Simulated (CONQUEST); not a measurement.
Write the native input for CONQUEST 1.3 that does the following.

```yaml
Task: single point
Functional: PBE
Potentials_or_basis: PseudoDojo NC PBE, DZP, grid cutoff 150 Ha
k_mesh: 9 × 9 × 6
Occupations: fermi-dirac, width 0.05 eV
Spin: collinear spin, ferromagnetic start
Starting_moments: "[2.0, 2.0, 0.0, 0.0, 0.0, 0.0] μB"
Solver: diagonalisation
SCF_tolerance: 1e-06
```

Crystal: VH2.

```
V H
1.0
     3.02005    0.00000    0.00000
     0.00000    3.02005    0.00000
     0.00000    0.00000    4.27100
V H
2 4
Direct
  0.00000 0.00000 0.00000
  0.50000 0.50000 0.50000
  0.00000 0.50000 0.25000
  0.50000 0.00000 0.75000
  0.00000 0.50000 0.75000
  0.50000 0.00000 0.25000
```

The input as run:

Conquest_input

```
IO.Title VH2
IO.Coordinates coords.dat
IO.FractionalAtomicCoords T
IO.Iprint 2
IO.Iprint_init 1
General.NumberOfSpecies 2
General.PseudopotentialType hamann
AtomMove.TypeOfRun static
AtomMove.FullStress T
Grid.GridCutoff 150
DM.SolutionMethod diagon
Diag.MPMesh T
Diag.GammaCentred T
Diag.MPMeshX 9
Diag.MPMeshY 9
Diag.MPMeshZ 6
Diag.kT 0.00183747
minE.SCTolerance 1e-6
SC.MaxIters 100
IO.AtomChargeOutput T
Spin.SpinPolarised T
Spin.FixSpin F
SC.LinearMixingFactor 0.3
SC.MaxPulay 8
IO.DumpChargeDensity T
IO.DumpESPot T
%block ChemicalSpeciesLabel
1 50.940 V
2 1.010 H
%endblock
%block V
Atom.SpinNeUp 7.5000
Atom.SpinNeDn 5.5000
%endblock
%block H
Atom.SpinNeUp 0.5000
Atom.SpinNeDn 0.5000
%endblock
```

coords.dat

```
    5.7070731690     0.0000000000     0.0000000000
    0.0000000000     5.7070731690     0.0000000000
    0.0000000000     0.0000000000     8.0710202783
6
  0.0000000000   0.0000000000   0.0000000000 1 T T T
  0.5000000000   0.5000000000   0.5000000000 1 T T T
  0.0000000000   0.5000000000   0.2500000000 2 T T T
  0.5000000000   0.0000000000   0.7500000000 2 T T T
  0.0000000000   0.5000000000   0.7500000000 2 T T T
  0.5000000000   0.0000000000   0.2500000000 2 T T T
```

Potentials or basis: PseudoDojo NC PBE, DZP, grid cutoff 150 Ha.

Command:

```bash
$ OMP_NUM_THREADS=1 Conquest
```

It gave:

- Pressure: -5.9 GPa
- Band gap on the k mesh: none (metal or under the smearing width)
- Net moment: 0.00 μB per cell
- Mulliken charges: V +0.93; H -0.46 e

Caveat: Mulliken charges move with the basis; the box holds several primitive cells, so bands are folded and the points are those of the box's own zone; the basis of atomic orbitals isn't converged, which shifts pressures, moduli and gaps.

Wall time 17 min on 1 thread of Intel(R) Xeon(R) Platinum 8259CL CPU @ 2.50GHz (Skylake/Cascade Lake), with other jobs on the host, peak memory 1 GiB.
